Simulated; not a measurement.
## Structure optimisation: iodine, solid I2 (Cmce)

These are results of an electronic-structure code, DFT, r2SCAN, plane waves (500 eV) with PAW, scalar-relativistic, not measurements. The PAW files were generated under PBE, with cores re-solved for the functional.

k-point mesh 5×5×2, Fermi-Dirac smearing 0.05 eV, no spin polarisation. Cell and atoms relax.

Starting structure:

```yaml
crystal:
  lattice:
    - [3.57945, -2.34575, 0.0]
    - [3.57945, 2.34575, 0.0]
    - [0.0, 0.0, 9.8014]
  atoms:
    - { symbol: I, position: [0.846, 0.154, 0.11742] }
    - { symbol: I, position: [0.654, 0.346, 0.61742] }
    - { symbol: I, position: [0.154, 0.846, 0.88258] }
    - { symbol: I, position: [0.346, 0.654, 0.38258] }
hamiltonian:
  xc: r2scan
  pseudopotentials:
    kind: paw
    paw:
      I: "pseudopotentials/I.paw"
basis:
  ecutwfc: 500
  fft_grid_basis: typed
kpoints:
  mp_grid: { grid: [5, 5, 2], shift: [0, 0, 0] }
magnetization:
  spin_polarized: false
scf:
  occupations: { method: fermi_dirac, width: 0.05 }
relax:
  max_steps: 60
  f_tol: 0.01
  cell: {}
```

Question: What cell does the relaxation end in?

Answer: Cmce with a = 7.740 Å, b = 4.625 Å, c = 9.889 Å; 44.25 Å³ per atom against 41.15 at the start (7.5 %).

Question: How much energy does the relaxation gain?

Answer: 14.0 meV per atom.

Path of the relaxation (the plane waves are chosen anew near the end, which can shift the energy a little):

```tsv
step	E − E(final) (meV/atom)	V (Å³/atom)	P (GPa)	max force (eV/Å)
0	14.01	41.149	1.08	0.298
1	3.73	43.478	0.00	0.062
2	1.52	43.899	-0.08	0.013
3	0.91	43.952	0.14	0.015
4	0.74	44.148	0.01	0.008
5	0.59	44.282	-0.02	0.006
6	0.56	44.252	0.00	0.001
7	0.00	44.252	0.00	0.001
```

Timing: the r2SCAN relaxation behind this (4 atoms in its input) took 2.3 min of wall time on one thread (processor not recorded). The program was a development build.
